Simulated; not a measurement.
Here is a calculation.

input.yaml

```yaml
crystal:
  lattice:
    - [0.0, 3.169, 3.169]
    - [3.169, 0.0, 3.169]
    - [3.169, 3.169, 0.0]
  atoms:
    - { symbol: Ir, position: [0.0, 0.0, 0.0] }
    - { symbol: Sn, position: [0.75, 0.75, 0.75] }
    - { symbol: Sn, position: [0.25, 0.25, 0.25] }
hamiltonian:
  xc: pbe
  pseudopotentials: { kind: paw }
kpoints:
  mp_grid: { grid: [7, 7, 7] }
scf:
  occupations: { method: gaussian, width: 0.02 }
output:
  forces: true
  stress: true
  eigenvalues: true
```

Potentials or basis: built-in PAW.

The run is started by

```bash
$ dft run input.yaml --threads 2 --pin off --max-ram 5632MiB --backend cpu --events-out ev --progress --plain --runs-dir out
```

Q: What does it give for the band gap on the k mesh?

A: None (metal or under the smearing width).

Q: Predict the pressure.

A: 5.2 GPa.

Spin-orbit coupling is left out, which matters for the levels of Ir.
